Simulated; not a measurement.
InP: generalised stacking fault

These are results of an electronic-structure code, DFT PBE, scalar-relativistic, plane waves, PAW, not measurements. Settings: plane waves to 420 eV, k-mesh 9×9×4 (Γ-centred), Gaussian smearing 0.05 eV. No spin polarisation. Energies are free energies at this smearing, counted from the undisturbed cell; pressure is positive in compression.

Reference structure (relaxed at this level):

```
CELL_PARAMETERS angstrom
2.98003 -2.98003 0.00000
2.98003 0.00000 -2.98003
5.96007 5.96007 5.96007
ATOMIC_POSITIONS crystal
In 0.66667 0.66667 0.12503
In 0.00000 0.00000 0.79170
In 0.33333 0.33333 0.45837
P 0.66667 0.66667 0.87503
P 0.00000 0.00000 0.54170
P 0.33333 0.33333 0.20837
```

The cut lies on the cell's a–b face, a (1 -1 1) plane (indices in the standard cell, whose axes needn't be the Cartesian ones shown) of area 15.38 Å², between layers 2.58 Å apart. Vector c is tilted by f times 1·a + 0·b (length 4.214 Å) with the atoms' Cartesian places fixed: one unrelaxed fault a cell.

```csv
f,γ (mJ/m²)
0.0000,0
0.1000,57
0.2000,237
0.3000,529
0.4000,834
0.5000,973
```

**Question.** Predict the gap on the mesh (eV) at each point.

**Answer.**
| f | gap on the mesh (eV) |
| --- | --- |
| 0.0000 | 0.44 |
| 0.1000 | 0.30 |
| 0.2000 | 0.18 |
| 0.3000 | 0.16 |
| 0.4000 | 0.10 |
| 0.5000 | 0.09 |

Cost: 6 runs of about 7.2 core-minutes in all, on Arm Neoverse V2 (shared hosts).